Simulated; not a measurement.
CoCl2: single point with PBE

Crystal: CoCl2.

```
Co Cl
1.0
     3.54001    0.00000    0.00000
    -1.77001    3.06574    0.00000
     0.00000    0.00000    5.97251
Co Cl
1 2
Direct
  0.00000 0.00000 0.00000
  0.33333 0.66667 0.22174
  0.66667 0.33333 0.77826
```

The cell comes from a database or a generator and needn't be the stable form of this composition.

- Program: an electronic-structure code
- Task: single point
- Functional: PBE
- Potentials or basis: built-in PAW
- Cutoff: 420 eV (not typed: the program's choice for these potentials)
- k mesh: 7 × 7 × 4
- Occupations: fermi-dirac, width 0.05 eV
- Spin: collinear spin, ferromagnetic start
- Starting moments: [2.5, 0.0, 0.0] μB
- Fixed moment: 2.5 μB

```json
{"Pressure": "-1.1 GPa", "Largest force": "0.250 eV/Å", "Net moment": "2.50 μB per cell", "Absolute moment": "2.53 μB per cell", "Site moments": "Co +2.18; Cl +0.11 μB"}
```

Forces in eV/Å, atoms in the order of the input:
```
Co   0.000  0.000  0.000
Cl   0.000  0.000 -0.250
Cl   0.000  0.000  0.250
```

Stress tensor (GPa, compression positive):
```
-1.19  0.00  0.00
 0.00 -1.19  0.00
 0.00  0.00 -0.81
```

Run time: 2 s on 2 threads of Intel(R) Xeon(R) 6975P-C (Granite Rapids) (shared host), peak memory 0.38 GiB.

Caveat: this functional lacks dispersion, which binds the layers, so the pressure and a relaxed spacing across them are unreliable; the total moment is fixed, so each spin has its own Fermi level; a cell with one magnetic atom can't hold antiferromagnetic order, which such compounds often take; the thresholds are loose for stress.
